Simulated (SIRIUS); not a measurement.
The system is CsCdF3.

```xyz
5
Lattice="4.4868 0.0000 0.0000 0.0000 4.4868 0.0000 0.0000 0.0000 4.4868" Properties=species:S:1:pos:R:3 pbc="T T T"
Cs    0.0000    0.0000    0.0000
Cd    2.2434    2.2434    2.2434
F     2.2434    2.2434    0.0000
F     2.2434    0.0000    2.2434
F     0.0000    2.2434    2.2434
```

The cell is a database's computed one.

Base run:

- Program: SIRIUS 7.12.0
- Functional: LDA
- Potentials or basis: all-electron FP-LAPW
- Cutoff: 277 eV
- Basis: apw+lo standard
- k mesh: 6 × 6 × 6
- Occupations: fermi-dirac, width 0.05 eV
- Spin: no spin polarisation

Its results: band gap on the k mesh 3.05 eV, indirect (least direct gap 4.16 eV).

The run is repeated on the same cell with these changes: functional from LDA to PBEsol. What comes out?

Band gap on the k mesh 3.20 eV, indirect (least direct gap 4.31 eV).

Caveats: spin-orbit coupling is left out, which moves the levels of the heavy elements.

Wall-clock times with 5 atoms in the input: LDA band structure, 12 min; PBEsol band structure, 13 min. They ran on one thread of Arm Neoverse V2. This isn't a like-for-like benchmark. The hosts were shared with other jobs, which can slow a run.
